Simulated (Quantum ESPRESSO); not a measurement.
## GaAs in Quantum ESPRESSO: the effect of functional

Crystal: GaAs.

```xyz
4
Lattice="3.9936 0.0000 0.0000 -1.9968 3.4586 0.0000 0.0000 0.0000 6.5861" Properties=species:S:1:pos:R:3 pbc="T T T"
As    1.9968    1.1529    5.7564
As    0.0000    2.3057    2.4633
Ga    1.9968    1.1529    3.2929
Ga    0.0000    2.3057    6.5860
```

Measurements of this composition are mostly on another form, of space group No. 216.

Alike in all runs:

| Item | Value |
| --- | --- |
| Program | Quantum ESPRESSO 7.5 |
| Task | dielectric tensor |
| Cutoff | 762 eV |
| Density cutoff | 6095 eV |
| k mesh | 6 × 6 × 2, shifted |
| Occupations | fermi-dirac, width 0.05 eV |
| Spin | no spin polarisation |

```csv
functional,potentials or basis,pressure (GPa)
LDA,GBRV 1.5 LDA,-2.0
PBEsol,GBRV 1.5 PBEsol,0.0
WC,GBRV 1.5 PBE,0.1
BLYP,GBRV 1.5 PBE,?
```

Question: What does the run with functional BLYP give?

Answer: Pressure 6.6 GPa.

Caveats: all runs use coarse meshes; the potentials were made for another functional, which shifts forces and pressure (some runs); the cell is more than 3 GPa from zero pressure, which shifts response properties (some runs).

Timing: 4 timed runs behind this (inputs of 4 atoms) took 15 to 17 min of wall time each, on one thread of Intel Xeon at 2.5 GHz (Skylake/Cascade Lake). The hosts were shared with other jobs.
